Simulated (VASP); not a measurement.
# GaSb (F-43m) in VASP: a series of runs

The runs below take GaSb through single point, with PBEsol+D3(BJ), SVWN5, LDA.

All numbers are computed with VASP 6.6.1; they aren't measurements. Logs are shortened: lines on timing, memory, paths and dates and some standing lists are left out, and cuts for length are marked.

**Experimental background.**

From a printed reference work, data compilation, for a bulk crystal of GaSb at 4.2 K: band gap 0.811 eV (direct).

The results are compared with them further down.

## 1. The cell of the first run

Symmetry: F-43m, No. 216, cubic system. Conventional cell: a = 6.077 Å, b = 6.077 Å, c = 6.077 Å, α = 90.00°, β = 90.00°, γ = 90.00°. Within 3.5 Å of Sb (site symmetry -43m) lie 4 Ga at 2.63 Å. Ga (site symmetry -43m) has 4 Sb at 2.63 Å within 3.5 Å.

## 2. Single point, PBEsol+D3(BJ)

Contents of INCAR:

```
PREC     = Accurate       # precision mode
ENCUT    = 520            # plane-wave cutoff, eV
EDIFF    = 1E-6           # SCF threshold, eV
ISMEAR   = -1             # smearing method
SIGMA    = 0.05           # smearing width, eV
LREAL    = False          # projectors in reciprocal space
LASPH    = True           # aspherical terms in the spheres
NELM     = 80             # most SCF steps
ALGO     = Normal         # electronic algorithm
ISIF     = 2              # what is computed and relaxed
LWAVE    = False          # write WAVECAR
LCHARG   = False          # write CHGCAR
GGA      = PS             # functional
IVDW     = 12             # dispersion correction
NBANDS   = 16             # bands
```

Contents of KPOINTS:

```
regular mesh
0
Gamma
  8 8 8
```

Contents of POSCAR:

```
GaSb
1.0
    0.0000000000      3.0384691801      3.0384691801
    3.0384691801      0.0000000000      3.0384691801
    3.0384691801      3.0384691801      0.0000000000
Sb Ga
1 1
Direct
    0.7500000000      0.7500000000      0.7500000000
    0.0000000000      0.0000000000      0.0000000000
```

Potentials or basis: VASP PAW PBE potentials, release 64 (Sb, Ga_d).

The run is started by

```console
> cat potpaw_PBE.64/Sb/POTCAR potpaw_PBE.64/Ga_d/POTCAR > POTCAR
> mpirun -np 1 vasp_std > vasp.out
```

OUTCAR:

```text
PREC = Accurate
   ENCUT = 520
   EDIFF = 1E-6
   ISMEAR = -1
   LREAL = False
   LASPH = True
   NELM = 80
   ISIF = 2
   GGA = PS
   IVDW = 12
 IVDW          = 12

 ion  position               nearest neighbor table
   1  0.750  0.750  0.750-   2 2.63   2 2.63   2 2.63   2 2.63
   2  0.000  0.000  0.000-   1 2.63   1 2.63   1 2.63   1 2.63

  LATTYP: Found a face centered cubic cell.
 ALAT       =     6.0769383602

  Lattice vectors:

 A1 = (   0.0000000000,   3.0384691801,   3.0384691801)
 A2 = (   3.0384691801,   0.0000000000,   3.0384691801)
 A3 = (   3.0384691801,   3.0384691801,   0.0000000000)

Analysis of symmetry for initial positions (statically):
=====================================================================
 Subroutine PRICEL returns:
 Original cell was already a primitive cell.

 Routine SETGRP: Setting up the symmetry group for a
 face centered cubic supercell.

 Subroutine GETGRP returns: Found 24 space group operations
 (whereof 24 operations were pure point group operations)
 out of a pool of 48 trial point group operations.

The static configuration has the point symmetry T_d .

Analysis of symmetry for dynamics (positions and initial velocities):
=====================================================================
 Subroutine PRICEL returns:
 Original cell was already a primitive cell.

 Routine SETGRP: Setting up the symmetry group for a
 face centered cubic supercell.

 Subroutine GETGRP returns: Found 24 space group operations
 (whereof 24 operations were pure point group operations)
 out of a pool of 48 trial point group operations.

The dynamic configuration has the point symmetry T_d .

 Subroutine INISYM returns: Found 24 space group operations
 (whereof 24 operations are pure point group operations),
 and found     1 'primitive' translations

----------------------------------------------------------------------------------------

                                     Primitive cell

  volume of cell :      56.1041

  direct lattice vectors                    reciprocal lattice vectors
     0.000000000  3.038469180  3.038469180    -0.164556548  0.164556548  0.164556548
     3.038469180  0.000000000  3.038469180     0.164556548 -0.164556548  0.164556548
     3.038469180  3.038469180  0.000000000     0.164556548  0.164556548 -0.164556548

  length of vectors
     4.297044323  4.297044323  4.297044323     0.285020302  0.285020302  0.285020302

  position of ions in fractional coordinates (direct lattice)
     0.750000000  0.750000000  0.750000000
     0.000000000  0.000000000  0.000000000

  ion indices of the primitive-cell ions
   primitive index   ion index
                 1           1
                 2           2

----------------------------------------------------------------------------------------

 KPOINTS: regular mesh

Automatic generation of k-mesh.
 Grid dimensions read from file:
 generate k-points for:    8    8    8

 Generating k-lattice:

  Cartesian coordinates                     Fractional coordinates (reciprocal lattice)
    -0.020569569  0.020569569  0.020569569     0.125000000  0.000000000  0.000000000
     0.020569569 -0.020569569  0.020569569     0.000000000  0.125000000  0.000000000
     0.020569569  0.020569569 -0.020569569     0.000000000  0.000000000  0.125000000

  Length of vectors
     0.035627538  0.035627538  0.035627538

  Shift w.r.t. Gamma in fractional coordinates (k-lattice)
     0.000000000  0.000000000  0.000000000

 Subroutine IBZKPT returns following result:
 ===========================================

 Found     29 irreducible k-points:

 Following reciprocal coordinates:
            Coordinates               Weight
  0.000000  0.000000  0.000000      1.000000
  0.125000  0.000000  0.000000      8.000000
  0.250000  0.000000  0.000000      8.000000
  0.375000  0.000000  0.000000      8.000000
  0.500000  0.000000  0.000000      4.000000
  0.125000  0.125000  0.000000      6.000000
[... 16 lines left out ...]
  0.500000  0.250000  0.125000     48.000000
 -0.375000  0.250000  0.125000     24.000000
 [... further k-points ...]
   k-points           NKPTS =     29   k-points in BZ     NKDIM =     29   number of bands    NBANDS=     16
   number of dos      NEDOS =    301   number of ions     NIONS =      2
   total plane-waves  NPLWV =  32768
   dimension x,y,z NGX =    32 NGY =   32 NGZ =   32
   dimension x,y,z NGXF=    64 NGYF=   64 NGZF=   64
   ions per type =               1   1
   NGX,Y,Z   is equivalent  to a cutoff of  12.38, 12.38, 12.38 a.u.
   NGXF,Y,Z  is equivalent  to a cutoff of  24.76, 24.76, 24.76 a.u.
 SYSTEM =  unknown system
   PREC   = accura    normal or accurate (medium, high low for compatibility)
   ISTART =      0    job   : 0-new  1-cont  2-samecut
   ICHARG =      2    charge: 1-file 2-atom 10-const
   ISPIN  =      1    spin polarized calculation?
   LNONCOLLINEAR =      F non collinear calculations
   LSORBIT =      F    spin-orbit coupling
   LASPH  =      T    aspherical Exc in radial PAW
   ENCUT  =  520.0 eV  38.22 Ry    6.18 a.u.   7.99  7.99  7.99*2*pi/ulx,y,z
   NELM   =     80;   NELMIN=  2; NELMDL= -5     # of ELM steps
   EDIFF  = 0.1E-05   stopping-criterion for ELM
   LREAL  =      F    real-space projection
   EDIFFG = 0.1E-04   stopping-criterion for IOM
   NSW    =      0    number of steps for IOM
   IBRION =     -1    ionic relax: 0-MD 1-quasi-New 2-CG
   NFREE  =      0    steps in history (QN), initial steepest desc. (CG)
   ISIF   =      2    stress and relaxation
   ISYM   =      2    0-nonsym 1-usesym 2-fastsym
   POTIM  = 0.5000    time-step for ionic-motion
   TEBEG  =    0.0;   TEEND  =   0.0 temperature during run
   PSTRESS=    0.0 pullay stress
   NELECT =      18.0000    total number of electrons
   NUPDOWN=      -1.0000    fix difference up-down
   EMIN   =  10.00;   EMAX   =-10.00  energy-range for DOS
   EFERMI =   0.00;   METHOD = LEGACY
   ISMEAR =    -1;   SIGMA  =   0.05  broadening in eV -4-tet -1-fermi 0-gaus
   EFERMI_NEDOS =   21; number of points for ismear=-14 and -15
   IALGO  =     38    algorithm
   IMIX   =      4    mixing-type and parameters
     AMIX     =   0.40;   BMIX     =  1.00
     AMIX_MAG =   1.60;   BMIX_MAG =  1.00
  volume/ion in A,a.u.               =      28.05       189.30
  Fermi-wavevector in a.u.,A,eV,Ry     =   1.120730  2.117872 17.089391  1.256035
  Thomas-Fermi vector in A             =   2.257378
   LORBIT       =      0    0 simple, 1 ext, 2 COOP (PROOUT), +10 PAW based schemes
   GGA     = PS    functional components
   LHFCALC =     F    Hartree Fock is set to
   AEXX    =    0.0000 exact exchange contribution
   IVDW    =    12    specifies the selected vdW correction
   LEPSILON=     F    determine dielectric tensor
   LRPA    =     F    only Hartree local field effects (RPA)
 non-spin polarized calculation
  energy-cutoff  :      520.00
  volume of cell :       56.10
 maximum number of plane-waves:      1540
   NGX = 15   NGY = 15   NGZ = 15

 number of electron      17.9999985 magnetization

 Free energy of the ion-electron system (eV)
  ---------------------------------------------------
  ext. energy  EPLUGINS =         0.00000000
  ---------------------------------------------------
  free energy    TOTEN  =        -8.14481016 eV

  energy without entropy =       -8.14443053  energy(sigma->0) =       -8.14462034

 E-fermi :   5.0427     XC(G=0):  -9.3539

 val. band max:        4.9406557726   @ k =   0.0000   0.0000   0.0000
 cond. band min:       5.0752815385   @ k =   0.0000   0.0000   0.0000
 fundamental gap:      0.1346257659
 Fermi energy:         5.0427328787

 k-point     1 :       0.0000    0.0000    0.0000
  band No.  band energies     occupation
      1     -10.1003      2.00000
      2     -10.1003      2.00000
      3     -10.1003      2.00000
      4     -10.0468      2.00000
      5     -10.0468      2.00000
      6      -6.7059      2.00000
[... 8 lines left out ...]
     15      13.5799      0.00000
     16      13.5799      0.00000

 k-point     2 :       0.1250    0.0000    0.0000
  band No.  band energies     occupation
      1     -10.1050      2.00000
      2     -10.0983      2.00000
      3     -10.0983      2.00000
      4     -10.0470      2.00000
      5     -10.0470      2.00000
      6      -6.5414      2.00000
[... 8 lines left out ...]
     15      12.7196      0.00000
     16      12.7196      0.00000

 k-point     3 :       0.2500    0.0000    0.0000
  band No.  band energies     occupation
      1     -10.1160      2.00000
      2     -10.0939      2.00000
      3     -10.0939      2.00000
      4     -10.0472      2.00000
      5     -10.0472      2.00000
      6      -6.0721      2.00000
[... 8 lines left out ...]
     15      12.5012      0.00000
     16      12.5012      0.00000

 k-point     4 :       0.3750    0.0000    0.0000
  band No.  band energies     occupation
      1     -10.1268      2.00000
      2     -10.0900      2.00000
      3     -10.0900      2.00000
      4     -10.0469      2.00000
      5     -10.0469      2.00000
      6      -5.4173      2.00000
[... 8 lines left out ...]
     15      13.4877      0.00000
     16      13.4877      0.00000
[... 324 lines left out ...]
 k-point    22 :       0.3750    0.2500    0.1250
  band No.  band energies     occupation
      1     -10.1267      2.00000
      2     -10.0887      2.00000
      3     -10.0872      2.00000
      4     -10.0512      2.00000
      5     -10.0453      2.00000
      6      -5.6625      2.00000
[... 8 lines left out ...]
     15      13.9636      0.00000
     16      14.2590      0.00000

 k-point    23 :       0.5000    0.2500    0.1250
  band No.  band energies     occupation
      1     -10.1339      2.00000
      2     -10.0861      2.00000
      3     -10.0835      2.00000
      4     -10.0511      2.00000
      5     -10.0459      2.00000
      6      -5.0342      2.00000
[... 8 lines left out ...]
     15      13.6923      0.00000
     16      15.0893      0.00000

 k-point    24 :      -0.3750    0.2500    0.1250
  band No.  band energies     occupation
      1     -10.1366      2.00000
      2     -10.0854      2.00000
      3     -10.0821      2.00000
      4     -10.0502      2.00000
      5     -10.0467      2.00000
      6      -4.6564      2.00000
[... 8 lines left out ...]
     15      14.5336      0.00000
     16      15.1388      0.00000

 [... further k-points ...]

------------------------ aborting loop because EDIFF is reached ----------------------------------------

 Edisp (eV)   -0.66071

 E8    (eV) :    -0.4561

  FORCE on cell =-STRESS in cart. coord.  units (eV):
  Direction    XX          YY          ZZ          XY          YZ          ZX
  --------------------------------------------------------------------------------------
  -------------------------------------------------------------------------------------
  Total      -0.29882    -0.29882    -0.29882    -0.00000     0.00000    -0.00000
  in kB      -8.53342    -8.53342    -8.53342    -0.00000     0.00000    -0.00000
  external pressure =       -8.53 kB  Pullay stress =        0.00 kB

 VOLUME and BASIS-vectors are now :
 -----------------------------------------------------------------------------
  energy-cutoff  :      520.00
  volume of cell :       56.10
      direct lattice vectors                 reciprocal lattice vectors
     0.000000000  3.038469180  3.038469180    -0.164556548  0.164556548  0.164556548
     3.038469180  0.000000000  3.038469180     0.164556548 -0.164556548  0.164556548
     3.038469180  3.038469180  0.000000000     0.164556548  0.164556548 -0.164556548

 POSITION                                       TOTAL-FORCE (eV/Angst)
 -----------------------------------------------------------------------------------
      4.55770      4.55770      4.55770         0.000000      0.000000      0.000000
      0.00000      0.00000      0.00000        -0.000000     -0.000000     -0.000000
 -----------------------------------------------------------------------------------
    total drift:                               -0.000000     -0.000000     -0.000001

  FREE ENERGIE OF THE ION-ELECTRON SYSTEM (eV)
  ---------------------------------------------------
  free  energy   TOTEN  =        -8.8055211149 eV

  energy  without entropy=       -8.8051414828  energy(sigma->0) =       -8.80533130
```

It took 14 s on 1 thread of Intel Xeon Platinum 8488C (Sapphire Rapids), shared host; peak memory 0.2 GiB.

What came out:

- Free energy: -8.8055 eV
- Pressure: -0.9 GPa
- Band gap on the k mesh: 0.13 eV, direct
- Dispersion energy per atom: -0.330 eV

Caveat: the PAW data sets were made with another functional, which shifts forces and pressure a little; spin-orbit coupling is left out, which moves the levels of the heavy elements.

## 3. Single point, PBEsol+D3(BJ)

This run uses another cell than the first one, of 28.62 Å³/atom, 1.020 times its volume.

Contents of INCAR:

```
ALGO = Normal
EDIFF = 1E-6
ENCUT = 520
GGA = PS
ISIF = 2
ISMEAR = -1
IVDW = 12
LASPH = T
LCHARG = F
LREAL = F
LWAVE = F
NBANDS = 16
NELM = 100
PREC = Accurate
SIGMA = 0.05
```

Contents of KPOINTS:

```
k-points
0
Gamma
  8 8 8
```

Contents of POSCAR:

```
GaSb
1.0
    0.0000000000      3.0590000000      3.0590000000
    3.0590000000      0.0000000000      3.0590000000
    3.0590000000      3.0590000000      0.0000000000
Sb Ga
1 1
Direct
    0.7500000000      0.7500000000      0.7500000000
    0.0000000000      0.0000000000      0.0000000000
```

Potentials or basis: VASP PAW PBE potentials, release 64 (Sb, Ga_d).

The run is started by

```console
> cat potpaw_PBE.64/Sb/POTCAR potpaw_PBE.64/Ga_d/POTCAR > POTCAR
> mpirun -np 1 vasp_std > vasp.out
```

Wall time 17 s (1 thread of Intel Xeon Platinum 8488C (Sapphire Rapids), shared host); peak memory 0.19 GiB.

It converged, with:

| Quantity | Value |
| --- | --- |
| Free energy | -8.7959 eV |
| Pressure | -1.8 GPa |
| Band gap on the k mesh | zero (filled and empty bands touch) |
| Dispersion energy per atom | -0.324 eV |

Levels at points of the mesh, in eV from the Fermi level:
```
           k point  band 5  band 6  band 7  band 8  band 9  band 10  band 11  band 12  band 13  band 14
(0.00, 0.00, 0.00)  -15.00  -11.56   -0.06   -0.05   -0.05    -0.05     2.70     2.70     2.70     5.57
(0.50, 0.00, 0.00)  -15.00   -9.93   -6.45   -1.21   -1.21     0.29     3.66     3.66     6.26     9.19
(0.50, 0.50, 0.00)  -15.00   -9.10   -6.89   -2.64   -2.64     0.78     1.10     8.61     8.61     9.92
```

Caveat: the PAW data sets were made with another functional, which shifts forces and pressure a little; spin-orbit coupling is left out, which moves the levels of the heavy elements; pairwise dispersion overbinds metals, which lowers pressure and volume.

## 4. Single point, SVWN5

This run uses another cell than the first one, of 28.62 Å³/atom, 1.020 times its volume.

Contents of INCAR:

```
SYSTEM = GaSb
PREC = Accurate
ENCUT = 520
EDIFF = 1E-7
ISMEAR = -1
SIGMA = 0.05
LREAL = .FALSE.
LASPH = .TRUE.
NELM = 80
ALGO = Normal
ISIF = 2
LWAVE = .FALSE.
LCHARG = .TRUE.
GGA = VW
LELF = .TRUE.
LVHAR = .TRUE.
NBANDS = 16
```

Contents of KPOINTS:

```
regular mesh
0
G
  8 8 8
  0 0 0
```

POSCAR is that of step 3.

The run is started by

```console
> cat potpaw_PBE.64/Sb/POTCAR potpaw_PBE.64/Ga_d/POTCAR > POTCAR
> mpirun -np 1 vasp_std > vasp.out
```

Run time: 18 s. Hardware: 1 thread of Intel Xeon Platinum 8488C (Sapphire Rapids), shared host; peak memory 0.16 GiB.

Results (log left out):

```yaml
Free_energy: -8.5973 eV
Pressure: -1.6 GPa
Band_gap_on_the_k_mesh: zero (filled and empty bands touch)
```

Levels at points of the mesh, in eV from the Fermi level:
| k point | band 7 | band 8 | band 9 | band 10 | band 11 | band 12 |
| --- | --- | --- | --- | --- | --- | --- |
| (0.00, 0.00, 0.00) | -0.20 | -0.04 | -0.04 | -0.04 | 2.72 | 2.72 |
| (0.50, 0.00, 0.00) | -6.46 | -1.19 | -1.19 | 0.24 | 3.69 | 3.69 |
| (0.50, 0.50, 0.00) | -6.91 | -2.62 | -2.62 | 0.79 | 1.13 | 8.57 |

Caveat: the PAW data sets were made with another functional, which shifts forces and pressure a little; spin-orbit coupling is left out, which moves the levels of the heavy elements.

## 5. Single point, LDA

Contents of INCAR:

```
SYSTEM = GaSb
PREC = Accurate
ENCUT = 520
EDIFF = 1E-6
ISMEAR = -1
SIGMA = 0.05
LREAL = .False.
LASPH = .True.
NELM = 100
ALGO = Normal
ISIF = 2
LWAVE = .False.
LCHARG = .False.
NBANDS = 16
```

Contents of KPOINTS:

```
regular mesh
0
Gamma
  8 8 8
  0 0 0
```

Contents of POSCAR:

```
GaSb
1.0
    0.0000000000      3.0384691801      3.0384691801
    3.0384691801      0.0000000000      3.0384691801
    3.0384691801      3.0384691801      0.0000000000
Sb Ga
1 1
Direct
    0.7500000000      0.7500000000      0.7500000000
    0.0000000000      0.0000000000      0.0000000000
```

Potentials or basis: VASP PAW LDA potentials, release 64 (Sb, Ga_d).

The run is started by

```console
> cat potpaw_LDA.64/Sb/POTCAR potpaw_LDA.64/Ga_d/POTCAR > POTCAR
> mpirun -np 1 vasp_std > vasp.out
```

It took 12 s on 1 thread of Intel Xeon Platinum 8488C (Sapphire Rapids), shared host; peak memory 0.17 GiB.

Results (log left out):

* Free energy: -8.6658 eV
* Pressure: -0.6 GPa

Levels at points of the mesh, in eV from the Fermi level:
```csv
k point,band 7,band 8,band 9,band 10,band 11,band 12
"(0.00, 0.00, 0.00)",-0.06,-0.06,-0.06,-0.04,2.68,2.68
"(0.50, 0.00, 0.00)",-6.57,-1.25,-1.25,0.28,3.65,3.65
"(0.50, 0.50, 0.00)",-7.01,-2.71,-2.71,0.75,1.06,8.65
```

Caveat: spin-orbit coupling is left out, which moves the levels of the heavy elements.

## 6. Overview

| level | potentials or basis | cell | gap on the mesh (eV) | pressure (GPa) |
| --- | --- | --- | --- | --- |
| PBEsol+D3(BJ) | VASP PAW PBE potentials, release 64 (Sb, Ga_d) | a = 4.297 Å, angles 60.0°, 2 atoms | 0.13 | -0.9 |
| PBEsol+D3(BJ) | VASP PAW PBE potentials, release 64 (Sb, Ga_d) | a = 4.326 Å, angles 60.0°, 2 atoms | none | -1.8 |
| SVWN5 | VASP PAW PBE potentials, release 64 (Sb, Ga_d) | a = 4.326 Å, angles 60.0°, 2 atoms | none | -1.6 |
| LDA | VASP PAW LDA potentials, release 64 (Sb, Ga_d) | a = 4.297 Å, angles 60.0°, 2 atoms | - | -0.6 |

Alike in all rows: task single point; no spin polarisation; k mesh 8 × 8 × 8; cutoff (eV) 520; smearing fermi-dirac 0.05 eV.

Caveats: spin-orbit coupling is left out, which moves the levels of the heavy elements; the PAW data sets were made with another functional, which shifts forces and pressure a little (some runs); pairwise dispersion overbinds metals, which lowers pressure and volume (some runs).

Absolute energies hang on the potentials; compare differences alone.

## 7. Comparison with measurements

Step 2. Against the measured gap of GaSb, 0.811 eV (direct; 4.2 K; a printed reference work, data compilation), the calculated 0.13 eV is off by -0.68 eV. Spin-orbit coupling on Ga, Sb is left out. The value is that of PBEsol+D3(BJ) on a finite k mesh, which can miss the band edges, without temperature or zero-point motion. Semilocal functionals fall short of measured gaps as a rule.

Step 3. A measured gap of GaSb is 0.811 eV (direct; 4.2 K; a printed reference work, data compilation); the calculated 0.00 eV misses it by -0.81 eV. Spin-orbit coupling on Ga, Sb is left out. The value is that of PBEsol+D3(BJ) on a finite k mesh, which can miss the band edges, without temperature or zero-point motion. Semilocal functionals fall short of measured gaps as a rule.

Step 4. Against the measured gap of GaSb, 0.811 eV (direct; 4.2 K; a printed reference work, data compilation), the calculated 0.00 eV is off by -0.81 eV. Spin-orbit coupling on Ga, Sb is left out. The value is that of SVWN5 on a finite k mesh, which can miss the band edges, without temperature or zero-point motion.
